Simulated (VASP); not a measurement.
Bi8Te3Se8 (a cell with a defect): single point with PBE

Crystal: Bi8Te3Se8 (a cell with a defect).

```
Bi Se Te
1.0
     8.41396    0.00000    0.00000
    -4.20698    7.28670    0.00000
    -2.10349    1.21445    9.76800
Bi Se Te
8 8 3
Direct
  0.19013 0.28229 0.20311
  0.31095 0.20183 0.79890
  0.19160 0.79679 0.19764
  0.32713 0.74128 0.80112
  0.68669 0.25527 0.19979
  0.78692 0.23023 0.74805
  0.69879 0.76471 0.25533
  0.80726 0.72588 0.79194
  0.13983 0.41801 0.65518
  0.39327 0.10333 0.36294
  0.11136 0.89590 0.63390
  0.35363 0.59258 0.36095
  0.58510 0.42403 0.62455
  0.89798 0.09768 0.38099
  0.60029 0.90244 0.61820
  0.89596 0.56397 0.35852
  0.99604 0.50490 0.98876
  0.89806 0.99912 0.00083
  0.50406 0.49495 0.01033
```

```yaml
Program: VASP 6.6.1
Task: single point
Functional: PBE
Potentials_or_basis: VASP PAW PBE potentials, release 64 (Bi_d, Se, Te)
Cutoff: 520 eV
k_mesh: 2 × 2 × 2
Occupations: fermi-dirac, width 0.05 eV
Spin: no spin polarisation
```

| Quantity | Value |
| --- | --- |
| Pressure | 1.8 GPa |
| Largest force | 0.748 eV/Å |
| Band gap on the k mesh | none (metal or under the smearing width) |

Forces on the atoms (eV/Å):
```
Bi  -0.005  0.072  0.046
Bi  -0.049 -0.074  0.037
Bi   0.006  0.063 -0.072
Bi  -0.051  0.020 -0.013
Bi  -0.049  0.009 -0.009
Bi  -0.043 -0.050  0.166
Bi  -0.053  0.038 -0.155
Bi   0.014 -0.091 -0.028
Se  -0.102 -0.019  0.015
Se  -0.035 -0.034  0.011
Se  -0.027  0.025 -0.021
Se  -0.068  0.091  0.103
Se  -0.016 -0.129 -0.051
Se  -0.052 -0.034 -0.032
Se  -0.025  0.035  0.036
Se  -0.115  0.061 -0.049
Te  -0.031 -0.024  0.021
Te   0.748  0.010  0.026
Te  -0.046  0.031 -0.030
```

Stress tensor (GPa, compression positive):
```
 1.60 -0.10  0.04
-0.10  1.69  0.03
 0.04  0.03  2.17
```

Levels at points of the mesh, in eV from the Fermi level:
```
           k point  band 90  band 91  band 92  band 93  band 94  band 95  band 96  band 97
(0.00, 0.00, 0.00)    -1.11    -0.98    -0.82    -0.63    -0.06     0.34     0.55     0.74
(0.50, 0.00, 0.00)    -1.17    -0.94    -0.80    -0.09     0.29     0.75     0.92     1.00
(0.00, 0.50, 0.00)    -1.06    -0.91    -0.84    -0.10     0.35     0.83     0.89     0.97
(0.50, 0.50, 0.00)    -1.34    -1.08    -0.69     0.07     0.07     0.78     0.94     1.05
(0.00, 0.00, 0.50)    -1.22    -1.16    -1.07    -0.34     0.05     0.59     0.80     0.82
(0.50, 0.00, 0.50)    -1.13    -1.04    -0.84    -0.18     0.24     0.69     0.92     1.01
(0.00, 0.50, 0.50)    -1.16    -0.88    -0.84    -0.07     0.26     0.60     0.84     0.94
(0.50, 0.50, 0.50)    -0.96    -0.93    -0.77    -0.43     0.57     0.63     1.00     1.07
```

It took 18 min on 1 thread of Intel(R) Xeon(R) Platinum 8259CL CPU @ 2.50GHz (Skylake/Cascade Lake), with other jobs on the host, peak memory 0.87 GiB.

Caveat: the k mesh is coarse (spacing up to 0.43 Å⁻¹), so the values aren't converged; spin-orbit coupling is left out, which moves the levels of the heavy elements.
